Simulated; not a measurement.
Debugging a calculation of the elastic constants of MgH₂, space group Fm-3m (unnamed code's Python interface).

The script, `elastic_mgh2.py`:
```python
import dft as az
import numpy as np

params = {
    'xc': 'r2SCAN',
    'occupations': 'fixed',
    'kgrid': (8, 8, 8),
}

structure = (
    az.Lattice.of([0.0, 2.38106717, 2.38106717], [2.38106717, 0.0, 2.38106717], [2.38106717, 2.38106717, 0.0])
    .atom('Mg', [0.0, 0.0, 0.0])
    .atom('H', [0.75, 0.75, 0.75])
    .atom('H', [0.25, 0.25, 0.25])
)

model = (
    structure.calculation()
    .functional(params['xc'])
    .pseudopotentials('paw')
    .occupations(params['occupations'])
    .kpoints(*params['kgrid'])
)
out = model.elastic(az.ElasticMode.CLAMPED_ION).run(threads=1)
elastic = out.elastic

print(np.array2string(np.round(elastic.c_gpa, 1) + 0.0, suppress_small=True))
print('Voigt stress of the unstrained cell (GPa, tension positive):', np.round(elastic.sigma0_gpa, 3) + 0.0)
print('smallest eigenvalue of C:', round(elastic.stability.min_eigenvalue_gpa, 1), 'GPa; stable:', elastic.stability.stable)
if elastic.stability.min_eigenvalue_gpa > 0:
    m = elastic.moduli
    print(f'K = {m.k_hill_gpa:.1f}, G = {m.g_hill_gpa:.1f}, E = {m.youngs_gpa:.1f} GPa, Poisson ratio {m.poisson:.3f}, K/G = {m.k_hill_gpa / m.g_hill_gpa:.2f}')
```

```console
$ python elastic_mgh2.py
DeckWarning: basis.ecutwfc = 500 eV, auto-derived from the records' recommended cutoffs: set by Mg (their level for a meta-GGA)
RunWarning: iter 1: σ=0 fill of 6 bands saw a band overlap (occupied 6.4365 eV > unoccupied 5.4507 eV) — on an unconverged iterate often a transient of an unconverged empty band; one that stands at the close is told there (band_overlap_at_count); if the run fails to converge, the spectrum is likely genuinely metallic at σ=0 — use a smearing of finite width or the tetrahedron method (which not every kind of run takes: see the entry of scf.occupations.method in the input reference), with at least [...]
RunWarning: the bands overlap at the fill by count (6 filled at each k-point of a channel): the highest filled level, 6.520463 eV at k-index 0, stands 0.8760 eV over the lowest empty one, 5.644465 eV at k-index 20, so that a fill of the lowest levels lies lower and no gap is reported. A metal, or a carrier in a host's bands, wants a smearing of finite width or the tetrahedron method (`scf.occupations.method`). A defect's level that its images broaden is meant whole, and this fill is then the right one; a shifted mesh or single k-points narrow the overlap
[[187.9  -5.3  -5.3   0.    0.    0. ]
 [ -5.3 187.9  -5.3   0.    0.    0. ]
 [ -5.3  -5.3 187.9   0.    0.    0. ]
 [  0.    0.    0.    3.    0.    0. ]
 [  0.    0.    0.    0.    3.    0. ]
 [  0.    0.    0.    0.    0.    3. ]]
Voigt stress of the unstrained cell (GPa, tension positive): [1.112 1.112 1.112 0.    0.    0.   ]
smallest eigenvalue of C: 3.0 GPa; stable: True
K = 59.1, G = 22.7, E = 60.4 GPa, Poisson ratio 0.330, K/G = 2.60
```
(Warnings from the package without file and line, shortened, repeats left out.)

No error stopped it. What is wrong with the input all the same?

The fault: fixed occupations, though the bands overlap at this level of theory. The correction:

```diff
--- before
+++ after
@@ -5,3 +5,4 @@
     'xc': 'r2SCAN',
-    'occupations': 'fixed',
+    'occupations': 'fermi_dirac',
+    'smearing_width': 0.05,
     'kgrid': (8, 8, 8),
@@ -20,3 +21,3 @@
     .pseudopotentials('paw')
-    .occupations(params['occupations'])
+    .occupations(params['occupations'], width=params['smearing_width'])
     .kpoints(*params['kgrid'])
```

After the fix:

Running `python elastic_mgh2.py` prints:
```text
DeckWarning: basis.ecutwfc = 500 eV, auto-derived from the records' recommended cutoffs: set by Mg (their level for a meta-GGA)
[[176.5  -0.9  -0.9   0.    0.    0. ]
 [ -0.9 176.5  -0.9   0.    0.    0. ]
 [ -0.9  -0.9 176.5   0.    0.    0. ]
 [  0.    0.    0.    4.8   0.    0. ]
 [  0.    0.    0.    0.    4.8   0. ]
 [  0.    0.    0.    0.    0.    4.8]]
Voigt stress of the unstrained cell (GPa, tension positive): [1.266 1.266 1.266 0.    0.    0.   ]
smallest eigenvalue of C: 4.8 GPa; stable: True
K = 58.2, G = 23.0, E = 61.0 GPa, Poisson ratio 0.325, K/G = 2.53
```
(Warnings from the package without file and line.)

What to keep in mind:
- For a metal this k-point mesh is coarse: on a finer one energies can move by several to tens of meV an atom and pressures by half a GPa or more, differences at one mesh by less.
- A positive definite tensor excludes instabilities under uniform strain alone; phonons elsewhere in the zone can still be imaginary.
- These are clamped-ion constants: where atoms have free coordinates under strain, the relaxed-ion ones can be far smaller or negative, so this tensor doesn't settle whether the crystal is stable.
- The structure comes from a database of computed cells and needn't be a stable or known phase.
- The constants belong to the cell that was strained; where it wasn't relaxed first it may be under stress.
- The whole script took 28 s on 1 thread of Arm Neoverse V1, on a shared host, peak memory 0.44 GiB.

(Lines on the test bed's own set-up are left out of the output.)
